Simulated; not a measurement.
Here is a calculation.

The input input.yaml:

```yaml
crystal:
  lattice:
    - [5.4206002078, 0.0, 0.0]
    - [-1.9380668938, 5.0684057274, 0.0]
    - [-1.7099167322, -2.4858155556, 4.8865885436]
  atoms:
    - { symbol: Zr, position: [0.5, 0.0, 0.0] }
    - { symbol: Zr, position: [0.68253909, 0.81711481, 0.49966408] }
    - { symbol: Zr, position: [0.31746091, 0.18288519, 0.50033592] }
    - { symbol: O, position: [0.32644166, 0.82661231, 0.23044715] }
    - { symbol: O, position: [0.87397444, 0.03165411, 0.2855448] }
    - { symbol: O, position: [0.46459987, 0.62532707, 0.71210682] }
    - { symbol: O, position: [0.12602556, 0.96834589, 0.7144552] }
    - { symbol: O, position: [0.53540013, 0.37467293, 0.28789318] }
    - { symbol: O, position: [0.67355834, 0.17338769, 0.76955285] }
hamiltonian:
  xc: revpbe
  pseudopotentials: { kind: paw }
kpoints:
  mp_grid: { grid: [6, 6, 6] }
scf:
  occupations: { method: fermi_dirac, width: 0.05 }
output:
  forces: true
  stress: true
  eigenvalues: true
  write_density: true
  write_potential: true
  elf: true
  volumetric_format: npy
relax:
  f_tol: 0.01
  max_steps: 40
  cell: { stress_tol: 0.05 }
```

Potentials or basis: built-in PAW.

Command:

```bash
$ dft run input.yaml --threads 4 --pin off --max-ram 11264MiB --backend cpu --events-out ev --progress --plain --runs-dir out
```

(1) Estimate the space group after relaxing (to 0.05 Å).

(2) What does it give for the relaxed cell?

(3) Predict the relaxed volume.

(4) Estimate the band gap on the k mesh.

Answers

(1) C2/m (No. 12).

(2) a = 5.465 Å, b = 5.465 Å, c = 5.793 Å, α = 107.27°, β = 107.27°, γ = 110.53°.

(3) 15.36 Å³/atom.

(4) 4.02 eV, indirect (least direct gap 4.38 eV).

Caveat: the plane-wave basis is chosen anew once the cell has moved, so the energies of steps on either side of that aren't comparable; the pressure holds a Pulay correction of +0.5 GPa for the finite cutoff; the PAW data sets come from PBE, with cores solved anew for the run's functional, which leaves a small shift of forces and pressure.

Cost: the revPBE cell relaxation behind this (9 atoms in its input) took 1.7 min (wall time) on 4 threads of Arm Neoverse V1, with a peak memory of 0.84 GiB. The host was shared, so the time is rough. The program was a development build.
